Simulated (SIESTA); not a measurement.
Crystal: Zn2SeS.

```
CELL_PARAMETERS angstrom
3.90929 0.00000 0.00000
0.00000 3.90929 0.00000
0.00000 0.00000 5.52212
ATOMIC_POSITIONS crystal
Se 0.00000 0.00000 0.50000
Zn 0.00000 0.50000 0.23694
Zn 0.50000 0.00000 0.76306
S 0.50000 0.50000 0.00000
```

The cell comes from a database or a generator and needn't be the stable form of this composition.

* Program: SIESTA 5.4.2
* Task: single point
* Functional: PBEsol
* Potentials or basis: PseudoDojo 0.4 standard (PBEsol files)
* Basis: DZP (energy shift 0.003 Ry; two zetas on semicore shells)
* Grid cutoff: 800 Ry
* Energy shift: 0.003 Ry
* k mesh: 7 × 7 × 5
* Occupations: fermi-dirac, width 0.05 eV
* Spin: no spin polarisation

On this cell: pressure -0.5 GPa; largest force 0.111 eV/Å; band gap on the k mesh 1.84 eV, direct.

The same run follows on a disturbed copy (atoms moved at random, drawn with an rms of 0.05 Å):

```
CELL_PARAMETERS angstrom
3.90929 0.00000 0.00000
0.00000 3.90929 0.00000
0.00000 0.00000 5.52212
ATOMIC_POSITIONS crystal
Se 0.99381 0.99114 0.50452
Zn 0.00454 0.48887 0.23833
Zn 0.50478 0.99581 0.75941
S 0.49849 0.50406 0.01005
```

Q: What changes?

A: The energy moves by +9.1 meV/atom; pressure -0.3 GPa; largest force 0.704 eV/Å; band gap on the k mesh 1.81 eV, direct.

Forces on the atoms (eV/Å):
```
Se   0.379  0.002 -0.190
Zn  -0.169  0.077  0.051
Zn  -0.364  0.158  0.581
S    0.157 -0.237 -0.442
```

Stress tensor (GPa, compression positive):
```
 0.85  0.01 -1.08
 0.01 -1.62 -0.41
-1.08 -0.41 -0.25
```

Caveats: short orbitals over semicore shells can move pressures by several GPa; the valence orbitals were made in a potential fitted to the semicore shell under them, which widens gaps by tenths of an eV or more; the basis of atomic orbitals isn't converged, which shifts pressures, moduli and gaps.

Time and hardware: of two timed runs behind this (PBEsol single point; inputs of 4 atoms), the shorter needed 45 s of wall time and the longer 46 s, on one thread of Intel Xeon 6975P-C (Granite Rapids). Launch command of the longer: `siesta Zn2SeS.fdf > Zn2SeS.out 2>&1`. The hosts were shared with other jobs.
